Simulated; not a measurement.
## HfN: the change of energy above lowest point and pressure with volume scale

All results are calculated. Free energy against uniform scaling of the volume at fixed shape and fractions; periodic cell, basis, potentials, k mesh and filling as listed.

The cell before it is scaled or strained (space group P6_3/mmc, No. 194):
```
CELL_PARAMETERS angstrom
3.13390 0.00000 0.00000
-1.56700 2.71400 0.00000
0.00000 0.00000 5.41680
ATOMIC_POSITIONS crystal
Hf 0.66667 0.33333 0.75000
Hf 0.33333 0.66667 0.25000
N 0.00000 0.00000 0.00000
N 0.00000 0.00000 0.50000
```

Settings of every row: functional PBE; dispersion none; potentials PAW; wave cutoff 557.83 eV; density cutoff 2231.3 eV; k mesh 8x8x4; k shift 0x0x0; occupations fermi dirac; smearing width 0.05 eV; spin none; SCF threshold exponent -8.

Limits: coarse k mesh, up to 40 meV an atom off; stress loosely converged; no spin-orbit coupling, which can matter with elements this heavy; the cell comes from a prototype or a list of computed structures and needn't be the stable phase.

| row | volume scale | V (Å³/atom) | energy above lowest point (meV/atom) | pressure (GPa) |
| --- | --- | --- | --- | --- |
| 1 | 0.94 | 10.827 | 73.2 | 26.24 |
| 2 | 0.96 | 11.057 | 40.8 | 18.92 |
| 3 | 0.98 | 11.288 | ? | ? |
| 4 | 1 | 11.518 | 5.1 | 6.32 |
| 5 | 1.02 | 11.748 | 0 | 0.92 |
| 6 | 1.04 | 11.979 | 2.2 | -3.96 |
| 7 | 1.06 | 12.209 | 11.2 | -8.37 |

Question: what energy above lowest point and pressure should row 3 give?

Worked fit of energy above lowest point. Take u = (V_r/V)^(2/3) − 1 with V_r = 11.633 Å³ an atom, which is twice the finite (Eulerian) strain; such expansions in the strain, on which the Birch-Murnaghan equation of state is built, carry the rest volume and the bulk modulus. The shown rows have u = 0.04903, 0.03443, 0.00665, -0.00654, -0.01935, -0.0317. Least squares give energy above lowest point = 1.55 + 388.6 × u + 21866 × u² meV/atom; a straight line predicts inner rows, each left out in turn, worse (root mean square 14 against 0.059 meV/atom). The rows lie off it by 0.0, 0.0, 0.0, 0.1, 0.0, 0.0. Its lowest point lies at u = -0.0089, or V = 11.79 Å³ an atom, and the curvature there gives the bulk modulus at fixed shape and fractions, B = (4/9)(1 + u)² E″(u)/V = 259 GPa. Letting shape and atoms relax would as a rule lower it, by much in layered, chain or molecular crystals. The withheld row has u = 0.02027, so the fit gives 1.55 + 388.6 × (0.02027) + 21866 × (0.02027)² = 18.4 meV/atom.

The calculation gave 18.5 meV/atom. The fit lies 0.1 meV/atom (0.14 % of the column's range) below it, one unit of the last digit.

Worked fit of pressure. Take u = (V_r/V)^(2/3) − 1 with V_r = 11.633 Å³ an atom, which is twice the finite (Eulerian) strain; such expansions in the strain, on which the Birch-Murnaghan equation of state is built, carry the rest volume and the bulk modulus. The shown rows have u = 0.04903, 0.03443, 0.00665, -0.00654, -0.01935, -0.0317. Least squares give pressure = 3.554 + 408.82 × u + 1058.9 × u² + 819 × u³ GPa; a parabola predicts inner rows, each left out in turn, worse (root mean square 0.017 against 0.0081 GPa). The rows lie off it by 0.00, 0.00, 0.00, -0.01, 0.01, 0.00. The pressure vanishes at u = -0.0089, or V = 11.79 Å³ an atom, and there the bulk modulus at fixed shape and fractions is B = −V dP/dV = (2/3)(1 + u) dP/du = 258 GPa. Letting shape and atoms relax would as a rule lower it, by much in layered, chain or molecular crystals. The withheld row has u = 0.02027, so the fit gives 3.554 + 408.82 × (0.02027) + 1058.9 × (0.02027)² + 819 × (0.02027)³ = 12.28 GPa.

The calculation gave 12.3 GPa. The fit lies 0.02 GPa (0.058 % of the column's range) below it; its largest miss of a shown row is 0.01 GPa.

Run times: 7 timed runs behind this (inputs of 4 atoms) took 2.1 to 4.3 s of wall time each (median 2.3 s), on one thread of Intel Xeon 6975P-C (Granite Rapids). The hosts were shared, so the times are rough. The program was a development build.
